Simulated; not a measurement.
Crystal: Si.

```
CELL_PARAMETERS angstrom
2.62054 0.00000 0.00000
-1.31027 2.26946 0.00000
0.00000 0.00000 2.46635
ATOMIC_POSITIONS crystal
Si 0.00000 0.00000 0.00000
```

This isn't the form of Si at room conditions, which is diamond.

Base run:

| Item | Value |
| --- | --- |
| Program | unnamed code |
| Functional | PBE |
| Potentials or basis | built-in PAW |
| Cutoff | 420 eV (not typed: the program's choice for these potentials) |
| k mesh | 12 × 12 × 11 |
| Occupations | fermi-dirac, width 0.05 eV |
| Spin | no spin polarisation |

Its results: band gap on the k mesh none (metal or under the smearing width); pressure 3.1 GPa.

Problem. After a change of settings the same cell gave: band gap on the k mesh none (metal or under the smearing width); pressure 10.3 GPa. Which change was it?
A. functional from PBE to BLYP
B. functional from PBE to PBEsol
C. functional from PBE to revPBE
D. occupations from fermi-dirac, width 0.05 eV to gaussian, width 0.012 eV

Solution. A.

BLYP binds less tightly than PBE, so the same cell stands under more pressure.

Caveats: the PAW data sets come from PBE, with cores solved anew for the run's functional, which leaves a small shift of forces and pressure (some runs).

Timing: 13 timed runs behind this took 0.53 to 2.1 s of wall time each (median 0.95 s), on 2 threads of Arm Neoverse V1. For example: PBE single point (6 runs), 0.53 to 0.69 s each; revPBE band structure, 0.98 s; BLYP band structure, 1 s; PBE band structure, 1.3 s; PBEsol band structure, 1.3 s. This isn't a like-for-like benchmark. The hosts were shared with other jobs. The program was a development build.
